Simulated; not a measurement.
# LaB6: relaxing cell and atoms

Wanted: the geometry at rest of LaB6 (a known structure type filled with other elements, at an estimated volume), relaxing cell and atoms, and its electronic structure there.

Computed, not measured: unnamed code, DFT, r2SCAN, no spin polarisation, plane waves, PAW.

**The experiment to reproduce.**

“Magnetostriction of AlFe2B2 in High Magnetic Fields”, 2020, arxiv:2008.00057 reports, for a powder of LaB6 at 300 K: lattice constant a 4.157 ± 0.0001 Å.

How close the calculation comes is told below.

**1. The structure**

It takes space group Pm-3m (No. 221, cubic). Conventional cell: a = 4.155 Å, b = 4.155 Å, c = 4.155 Å, α = 90.00°, β = 90.00°, γ = 90.00°. La (site symmetry m-3m) is surrounded by 24 B at 3.06 Å. B (site symmetry 4mm) has 5 B at 1.72 Å as nearest neighbours.

Coordinates:

```
La B
1.0
     4.15460    0.00000    0.00000
     0.00000    4.15460    0.00000
     0.00000    0.00000    4.15460
La B
1 6
Direct
  0.00000 0.00000 0.00000
  0.50000 0.50000 0.20700
  0.50000 0.50000 0.79300
  0.20700 0.50000 0.50000
  0.79300 0.50000 0.50000
  0.50000 0.20700 0.50000
  0.50000 0.79300 0.50000
```

The first density is read from a saved solution for the starting cell.

**2. The relaxation**

input.yaml

```yaml
crystal:
  lattice:
    - [4.154603, 0.0, 0.0]
    - [0.0, 4.154603, 0.0]
    - [0.0, 0.0, 4.154603]
  atoms:
    - { symbol: La, position: [0.0, 0.0, 0.0] }
    - { symbol: B, position: [0.5, 0.5, 0.207] }
    - { symbol: B, position: [0.5, 0.5, 0.793] }
    - { symbol: B, position: [0.207, 0.5, 0.5] }
    - { symbol: B, position: [0.793, 0.5, 0.5] }
    - { symbol: B, position: [0.5, 0.207, 0.5] }
    - { symbol: B, position: [0.5, 0.793, 0.5] }
  symmetry: { tolerance: 0.0003 }
kpoints:
  mp_grid: { grid: [6, 6, 6], shift: [0, 0, 0] }
magnetization:
  spin_polarized: false
scf:
  occupations: { method: methfessel_paxton, width: 0.0104 }
  lower_state_search: "off"
hamiltonian:
  pseudopotentials: { kind: paw }
  xc: r2scan
basis:
  ecutwfc: 500
  fft_grid_basis: typed
relax:
  max_steps: 60
  cell: { p_target: 0.0 }
  f_tol: 0.03
output:
  forces: true
  stress: true
  eigenvalues: true
  bader: true
  populations: true
  elf: true
  write_potential: true
  volumetric_format: npy
  dos:
    e_range: [-12, 8]
    de: 0.05
    projected: { site_lists: { B: [B], La: [La] } }
  write_density: true
checkpoint:
  read: saved_state
```

Started as:

```sh
$ dft run input.yaml --threads 2 --pin off --max-ram 3584MiB --backend cpu --events-out ev --progress --plain --runs-dir out
```

What it wrote:

```text
Warning: RAYON_NUM_THREADS=2 ignored (pool sized by the plan → 2); use --threads N
La: projections on atomic orbitals take those of the free atom [Kr 4d10] 4f0 5s2 5p6 5d1 6s2, of charge +0.00 (hamiltonian.pseudopotentials.projection_atoms); the dataset's partial waves leave at most 1.9e-5 of an orbital's norm unspanned inside its sphere
Engine: dft, x86_64-unknown-linux-gnu
Pseudopotentials: kind: paw
Pseudopotential: La, paw, valence charge 11, recommended cutoff 500 eV (meta_gga), La.paw
Pseudopotential: B, paw, valence charge 3, recommended cutoff 500 eV (meta_gga), B.paw
Functional definition: r2SCAN
  parameter k0 = 0.174
  parameter k1 = 0.065
  parameter a1 = 4.9479
  exchange = r2scan_x(k0 = k0, k1 = k1, a1 = a1)
  correlation = r2scan_c
Crystal: 7 atoms, lattice volume = 71.711 Å³
Basis set: ecut = 500 eV, 1839 PW (Γ), exchange–correlation on 128×128×128 points (64 copies of the dense FFT grid, shifted against one another)
Bands: 22, of which v1, the nominal top of the filled ones, is band 15 counted from 1 (14 counted from 0)
Symmetry: 48 space group operations
Space group: Pm-3m (ITA 221), of the structure as read, at distance tolerance 1.2e-3 Å
k-points: 20 of 216
Non-local potential: La, projectors of the file, l = 0: 3, l = 1: 2, l = 2: 2, l = 3: 3
Non-local potential: B, projectors of the file, l = 0: 2, l = 1: 2, l = 2: 1
PAW form: soft (Blöchl's): semilocal exchange-correlation on the pseudo side does not see the compensation charge
PAW frozen core: La, regenerated for the run's functional (the file was generated under x = pbe(κ = 0.804, μ = 0.2195149727645171), c = pbe(β = 0.06672455060314922))
PAW frozen core: B, regenerated for the run's functional (the file was generated under x = pbe(κ = 0.804, μ = 0.2195149727645171), c = pbe(β = 0.06672455060314922))
PAW one-centre angular grid: La, 974 points (default); XC on 160 Gauss nodes
PAW one-centre angular grid: B, 302 points (default); XC on 160 Gauss nodes
Initial density: read from a saved state, or passed on in memory by an earlier SCF of this step, an earlier step, the calling program or the single point that the run made first
Initial wavefunctions: pseudopotential atomic-orbital guess
Functional: x = r2scan, c = r2scan; τ floored in thin density (d = 2e-4 eV/Å³)
iter 1 solved again at ethr=1.74e-6 eV; its pass at ethr=3.10e-3 eV (dr2=5.04e-4 eV) is discarded
SCF iter   1: F=—  HF=-7208.226917 eV  |F-HF|=—  |Δ(HF+E_count)|=         —  Δρ=1.12e-3  dr2=4.67e-4  dr2_τ=1.11e-3  ethr=1.74e-6  ⟨swp⟩=3.0  Hψ=3306  notcnv=0
preconditioner: auto → Resta (q_TF=auto, 2.346 Å⁻¹)  ε∞=5.1  [insulator: Δε(μ)=0.007 eV  Ē_g=11.311 eV  σ=0.010 eV  W_gap=0.52  n_scr=18 (ndim 8)  ℏωp=22.8 eV  f_vac=0.000  D(μ)=14.00/eV (n_scr^D=250)  ε∞_Penn≈5.1]
SCF iter   2: F=—  HF=-7208.228076 eV  |F-HF|=—  |Δ(HF+E_count)|=   1.16e-3  S|Δr|=    0.00e0  Δρ=5.32e-4  dr2=8.18e-5  dr2_τ=3.80e-5  ethr=1.61e-6  ⟨swp⟩=2.4  Hψ=897  notcnv=0
preconditioner: auto → Kerker (q_TF=auto, 2.346 Å⁻¹)  [metal: Δε(μ)=0.006 eV  Ē_g=11.327 eV  σ=0.010 eV  W_gap=0.45  n_scr=18 (ndim 8)  ℏωp=22.8 eV  f_vac=0.000  D(μ)=15.28/eV (n_scr^D=256)]
SCF iter   3: F=—  HF=-7208.228229 eV  |F-HF|=—  |Δ(HF+E_count)|=   1.53e-4  S|Δr|=    0.00e0  Δρ=1.81e-4  dr2=1.54e-5  dr2_τ=2.09e-6  ethr=2.82e-7  ⟨swp⟩=2.9  Hψ=848  notcnv=0
SCF iter   4: F=—  HF=-7208.228245 eV  |F-HF|=—  |Δ(HF+E_count)|=   1.62e-5  S|Δr|=    0.00e0  Δρ=2.83e-5  dr2=3.60e-7  dr2_τ=1.07e-7  ethr=5.32e-8  ⟨swp⟩=2.1  Hψ=694  notcnv=0
SCF iter   5: F=-7208.228246 eV  HF=-7208.228246 eV  |F-HF|=4.18e-9  |Δ(HF+E_count)|=   5.90e-7  S|Δr|=    0.00e0  Δρ=3.40e-6  dr2=6.71e-9  dr2_τ=3.49e-10  ethr=3.45e-10  ⟨swp⟩=10.8  Hψ=3185  notcnv=0
SCF 1 converged in 5 iterations: F = -7208.228246 eV  dr2 = 6.71e-9
relax step   1: F+E_penalty+E_count = -7208.22824570 eV  Δ(F+E_penalty+E_count) = +0.000e0 eV  max|allowed force component| = 1.826e0 eV/Å  Δτ_max = 0.0000 Å  P = +1.880 GPa  Ω = 71.711 Å³  (5 SCF iters, dr2 threshold 1.00e-7 eV, accepted)
Crystal: 7 atoms, lattice volume = 70.904 Å³
Basis set: ecut = 500 eV, 1791 PW (Γ), exchange–correlation on 128×128×128 points (64 copies of the dense FFT grid, shifted against one another)
Initial density: handed on by an earlier stage of this run
Initial wavefunctions: those handed on with the density
iter 1 solved again at ethr=9.00e-5 eV; its pass at ethr=3.10e-3 eV (dr2=2.61e-2 eV) is discarded
SCF iter   1: F=—  HF=-7208.349227 eV  |F-HF|=—  |Δ(HF+E_count)|=         —  Δρ=5.25e-3  dr2=2.60e-2  dr2_τ=6.73e-3  ethr=9.00e-5  ⟨swp⟩=1.5  Hψ=2599  notcnv=0
preconditioner: auto → Resta (q_TF=auto, 2.351 Å⁻¹)  ε∞=5.1  [insulator: Δε(μ)=0.035 eV  Ē_g=11.369 eV  σ=0.010 eV  W_gap=0.75  n_scr=18 (ndim 8)  ℏωp=22.9 eV  f_vac=0.000  D(μ)=7.67/eV (n_scr^D=92)  ε∞_Penn≈5.1]
SCF iter   2: F=—  HF=-7208.345960 eV  |F-HF|=—  |Δ(HF+E_count)|=   3.27e-3  S|Δr|=    0.00e0  Δρ=2.58e-3  dr2=5.67e-3  dr2_τ=4.32e-5  ethr=8.98e-5  ⟨swp⟩=2.4  Hψ=691  notcnv=0
SCF iter   3: F=—  HF=-7208.343810 eV  |F-HF|=—  |Δ(HF+E_count)|=   2.15e-3  S|Δr|=    0.00e0  Δρ=1.61e-4  dr2=1.63e-5  dr2_τ=4.60e-6  ethr=1.96e-5  ⟨swp⟩=2.2  Hψ=794  notcnv=0
SCF iter   4: F=—  HF=-7208.343813 eV  |F-HF|=—  |Δ(HF+E_count)|=   2.38e-6  S|Δr|=    0.00e0  Δρ=5.18e-5  dr2=2.45e-6  dr2_τ=1.64e-7  ethr=2.41e-9  ⟨swp⟩=13.1  Hψ=4221  notcnv=0
SCF iter   5: F=-7208.343813 eV  HF=-7208.343813 eV  |F-HF|=1.10e-7  |Δ(HF+E_count)|=   3.23e-7  S|Δr|=    0.00e0  Δρ=1.53e-5  dr2=1.65e-7  dr2_τ=3.91e-9  ethr=2.41e-9  ⟨swp⟩=10.4  Hψ=3099  notcnv=0
SCF 2 converged in 5 iterations: F = -7208.343813 eV  dr2 = 1.65e-7
relax step   2: F+E_penalty+E_count = -7208.34381323 eV  Δ(F+E_penalty+E_count) = -1.156e-1 eV  max|allowed force component| = 9.529e-1 eV/Å  Δτ_max = 0.0152 Å  P = +2.678 GPa  Ω = 70.904 Å³  energy of the carried Pulay correction = +1.189e-4 eV  (5 SCF iters, dr2 threshold 7.00e-7 eV, accepted)
Crystal: 7 atoms, lattice volume = 71.660 Å³
iter 1 solved again at ethr=1.87e-4 eV; its pass at ethr=3.10e-3 eV (dr2=5.42e-2 eV) is discarded
SCF iter   1: F=—  HF=-7208.404749 eV  |F-HF|=—  |Δ(HF+E_count)|=         —  Δρ=6.02e-3  dr2=5.36e-2  dr2_τ=9.71e-3  ethr=1.87e-4  ⟨swp⟩=1.6  Hψ=2524  notcnv=0
preconditioner: auto → Resta (q_TF=auto, 2.346 Å⁻¹)  ε∞=5.1  [insulator: Δε(μ)=0.072 eV  Ē_g=11.201 eV  σ=0.010 eV  W_gap=0.75  n_scr=18 (ndim 8)  ℏωp=22.8 eV  f_vac=0.000  D(μ)=7.67/eV (n_scr^D=92)  ε∞_Penn≈5.1]
SCF iter   2: F=—  HF=-7208.392675 eV  |F-HF|=—  |Δ(HF+E_count)|=   1.21e-2  S|Δr|=    0.00e0  Δρ=2.65e-3  dr2=9.09e-3  dr2_τ=1.03e-4  ethr=1.85e-4  ⟨swp⟩=2.8  Hψ=779  notcnv=0
SCF iter   3: F=—  HF=-7208.389612 eV  |F-HF|=—  |Δ(HF+E_count)|=   3.06e-3  S|Δr|=    0.00e0  Δρ=2.35e-4  dr2=3.35e-5  dr2_τ=1.17e-5  ethr=3.13e-5  ⟨swp⟩=3.0  Hψ=887  notcnv=0
SCF iter   4: F=—  HF=-7208.389615 eV  |F-HF|=—  |Δ(HF+E_count)|=   3.29e-6  S|Δr|=    0.00e0  Δρ=8.53e-5  dr2=2.92e-6  dr2_τ=8.09e-8  ethr=1.15e-7  ⟨swp⟩=2.0  Hψ=767  notcnv=0
SCF iter   5: F=-7208.389616 eV  HF=-7208.389616 eV  |F-HF|=2.37e-8  |Δ(HF+E_count)|=   1.09e-6  S|Δr|=    0.00e0  Δρ=8.47e-6  dr2=4.28e-8  dr2_τ=3.51e-9  ethr=2.41e-9  ⟨swp⟩=11.1  Hψ=3427  notcnv=0
SCF 3 converged in 5 iterations: F = -7208.389616 eV  dr2 = 4.28e-8
  Residual-converged pass: ⟨swp⟩=1.0  Hψ=520  notcnv=0  max |occ|·‖R‖ = 7.0e-9 eV (tolerance 1.0e-8 eV)  dr2=4.28e-8  dr2_τ=3.51e-9  dr2_onsite=1.35e-9  max |Δocc| = 1.5e-22
relax step   3: F+E_penalty+E_count = -7208.38961619 eV  Δ(F+E_penalty+E_count) = -4.580e-2 eV  max|allowed force component| = 2.292e-2 eV/Å  Δτ_max = 0.0146 Å  P = -0.195 GPa  Ω = 71.660 Å³  energy of the carried Pulay correction = +7.510e-6 eV  (5 SCF iters, dr2 threshold 7.00e-7 eV, accepted)
Crystal: 7 atoms, lattice volume = 71.578 Å³
iter 1 solved again at ethr=2.67e-7 eV; its pass at ethr=3.10e-3 eV (dr2=7.76e-5 eV) is discarded
SCF iter   1: F=—  HF=-7208.389691 eV  |F-HF|=—  |Δ(HF+E_count)|=         —  Δρ=2.00e-4  dr2=7.72e-5  dr2_τ=1.61e-5  ethr=2.67e-7  ⟨swp⟩=2.0  Hψ=2240  notcnv=0
```

(Continued in part 2 of 2.)

Timing: the run behind this (7 atoms in its input) took 41 s of wall time on 2 threads of AMD EPYC 7R43 (Zen 3), with a peak memory of 0.62 GiB. The host was shared with other jobs. The program was a development build.
